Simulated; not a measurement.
# SiOs under changes of volume

One of the cells (12.677 Å³/atom); the others are scaled copies at fixed shape and fractional positions:

```
Os Si
1.0
     2.93779    0.00000    0.00000
     0.00000    2.93779    0.00000
     0.00000    0.00000    2.93779
Os Si
1 1
Direct
  0.00000 0.00000 0.00000
  0.50000 0.50000 0.50000
```

The cell comes from a database or a generator and needn't be the stable form of this composition.

* Program: an electronic-structure code
* Functional: PBE
* Potentials or basis: built-in PAW
* Cutoff: 420 eV (not typed: the program's choice for these potentials)
* k mesh: 9 × 9 × 9
* Occupations: fermi-dirac, width 0.05 eV
* Spin: no spin polarisation

```csv
volume (Å³/atom),energy over the lowest point (meV/atom),pressure (GPa)
11.917,?,?
12.170,47.08,20.7
12.424,20.40,13.2
12.677,5.11,6.4
12.931,0.00,0.3
13.185,3.86,-5.0
13.438,15.55,-9.7
```

**Question.** What does the run at 11.917 Å³/atom give?

**Answer.** Energy over the lowest point 86.49 meV/atom; pressure 29.2 GPa.

Worked out: A Birch-Murnaghan fit of order 3 (a polynomial in V^(-2/3)) to the other rows has its minimum at 12.94 Å³/atom with B0 = V·E''(V) = 287 GPa and B' = 5.2. It gives 86.60 meV/atom at 11.917 Å³/atom, against the run's 86.49, and -dE/dV = 29.4 GPa, against 29.2.

Energies are extrapolated to zero smearing.

Run times: 7 timed runs behind this (PBE single point; inputs of 2 atoms) took 0.84 to 1.2 s of wall time each (median 1 s), on one thread of Intel Xeon at 2.3 GHz. Launch command: `dft run input.yaml --threads 1 --pin off --max-ram 3584MiB --backend cpu --events-out ev --progress --plain --runs-dir out`. The hosts were shared, and the program was a development build.
